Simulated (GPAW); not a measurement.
Here is a GPAW 26.7.0 calculation.

The input run.py:

```python
from ase.dft.bandgap import bandgap
from ase.io import read, write
from ase.units import Bohr, GPa
from gpaw import GPAW, PW, setup_paths
from gpaw.elf import elf_from_dft_calculation

setup_paths.insert(0, '.')

atoms = read('HfS2.cif')

calc = GPAW(mode=PW(600),
            xc='GGA_X_PBEINT+GGA_C_PBEINT',
            kpts={'size': (8, 8, 5), 'gamma': True},
            occupations={'name': 'fermi-dirac', 'width': 0.05},
            nbands=24,
            convergence={'density': 1e-05, 'energy': 1e-05},
            maxiter=150,
            txt='gpaw.txt')
atoms.calc = calc
energy = atoms.get_potential_energy()
forces = atoms.get_forces()
stress = atoms.get_stress()
calc.write('gs.gpw')
write('result.traj', atoms)
print(f'Energy: {energy:.6f} eV')
print('Forces (eV/A):')
print(forces.round(4))
print('Stress (GPa):', (stress / GPa).round(3))
print('Fermi level:', round(calc.get_fermi_level(), 4), 'eV')
print(f'Gap: {bandgap(calc)[0]:.4f} eV, direct: {bandgap(calc, direct=True)[0]:.4f} eV')

# fields on the real-space grid
write('density.cube', atoms, data=calc.get_pseudo_density() * Bohr**3)
write('potential.cube', atoms, data=calc.get_electrostatic_potential())
write('elf.cube', atoms, data=elf_from_dft_calculation(calc).data)
```

Contents of HfS2.cif:

```cif
data_HfS2
_cell_length_a 3.63966418
_cell_length_b 3.63966418
_cell_length_c 6.05556247
_cell_angle_alpha 90.00000000
_cell_angle_beta 90.00000000
_cell_angle_gamma 120.00000000
_space_group_name_H-M_alt 'P1'
_space_group_name_Hall 'P 1'
_space_group_IT_number 1
loop_
_space_group_symop_operation_xyz
'x,y,z'
loop_
_atom_site_label
_atom_site_type_symbol
_atom_site_symmetry_multiplicity
_atom_site_Wyckoff_symbol
_atom_site_fract_x
_atom_site_fract_y
_atom_site_fract_z
_atom_site_occupancy
Hf1 Hf 1 a 0.0000000000 0.0000000000 0.0000000000 1
S1 S 1 a 0.3333333333 0.6666666667 0.2360479500 1
S2 S 1 a 0.6666666667 0.3333333333 0.7639520500 1
```

Potentials or basis: PAW data sets generated in the run's folder for this functional, pw.

Command:

```sh
$ gpaw-setup -f GGA_X_PBEINT+GGA_C_PBEINT Hf S
$ OMP_NUM_THREADS=1 python run.py
```

(1) Estimate the band gap on the k mesh.

(2) What does it give for the largest force?

(3) What does it give for the pressure?

Answers

(1) 1.16 eV, indirect (least direct gap 1.87 eV).

(2) 0.088 eV/Å.

(3) -0.1 GPa.

Caveat: spin-orbit coupling is left out, which moves the levels of the heavy elements; an odd mesh through Γ misses points on the zone boundary, where band edges often lie.

The gap isn't set beside the measured one, since this odd mesh misses points on the zone boundary.

Cost: the GPAW run behind this (3 atoms in its input) took 38 s (wall time) on one thread of Arm Neoverse V2. The host was shared with other jobs.
